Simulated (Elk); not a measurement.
The system is KI.

```
I K
1.0
     0.00000    3.53277    3.53277
     3.53277    0.00000    3.53277
     3.53277    3.53277    0.00000
I K
1 1
Direct
  0.50000 0.50000 0.50000
  0.00000 0.00000 0.00000
```

Base run:

* Program: Elk 11.2.3 (patched build)
* Functional: TB-mBJ
* Potentials or basis: APW+lo
* rgkmax: 8
* k mesh: 7 × 7 × 7
* Occupations: fermi-dirac, width 0.05 eV
* Spin: no spin polarisation

Its results: band gap on the k mesh 5.84 eV, direct.

**Question.** The run is repeated on the same cell with these changes: functional from TB-mBJ to LDA. What comes out?

**Answer.** Band gap on the k mesh 3.61 eV, direct.

Caveats: spin-orbit coupling is left out, which moves the levels of the heavy elements; some core charge leaks from the spheres; this is a model potential without an energy functional, so only levels have meaning (some runs).

Wall-clock times with 2 atoms in the input: LDA band structure, 16 s; TB-mBJ band structure, 90 s. They ran on 4 threads of Arm Neoverse N1. Launch command: `OMP_NUM_THREADS=4 elk`. This isn't a like-for-like benchmark. The hosts were shared, so the times are rough.
